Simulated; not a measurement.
**Pressure against volume: K**

```xyz
1
Lattice="0.0000 3.3919 3.3919 3.3919 0.0000 3.3919 3.3919 3.3919 0.0000" Properties=species:S:1:pos:R:3 pbc="T T T"
K     0.0000    0.0000    0.0000
```

The conventional cell has a = 6.784 Å, b = 6.784 Å, c = 6.784 Å, α = 90.00°, β = 90.00°, γ = 90.00°.

Structure from Materials Project entry mp-10157 (possibly hypothetical), not relaxed further.

Methods: DFT, r2SCAN, all-electron LAPW, scalar-relativistic; DFT, r2SCAN, PAW with the program's default frozen-core files, scalar-relativistic.

For LAPW: a Γ-centred 11×11×11 k mesh, Fermi–Dirac smearing of 0.05 eV, basis error target 1 meV/atom, no spin polarisation. PAW takes a cutoff of 500 eV at this cell (files made with PBE, cores remade for this functional). The runs share mesh, smearing and spin set-up. Plane-wave (PAW) pressures include the program's estimate of the Pulay term.

The cell above is scaled evenly, with fractional coordinates and shape held.

```csv
V/V(cell),V (Å³/atom),"P, LAPW (GPa)","P, PAW (GPa)"
0.9600,74.924,0.09,0.09
0.9800,76.485,0.01,0.02
1.0000,78.046,-0.05,-0.05
1.0200,79.607,-0.11,-0.11
1.0400,81.167,-0.17,-0.17
```

**Question.** What do Birch–Murnaghan fits to the pressures give?

**Answer.** LAPW: V0 = 76.81 Å³/atom, B0 = 3 GPa, B0′ = 3.6; PAW: V0 = 76.82 Å³/atom, B0 = 3 GPa, B0′ = 3.7.

PAW's V0 lies 0.01 % from the all-electron value and its B0 0.1 %. Symmetry fixes shape and coordinates here, so this is the relaxed modulus.

Run times: 10 timed runs behind this took 1.9 to 12 s of wall time each (median 3.3 s), on one thread of Intel Xeon Platinum 8488C (Sapphire Rapids). Launch command: `dft run input.yaml --threads 1 --pin off --max-ram 2048MiB --backend cpu --events-out ev --progress --plain --runs-dir out`. The hosts were shared, so the times are rough. The program was a development build.
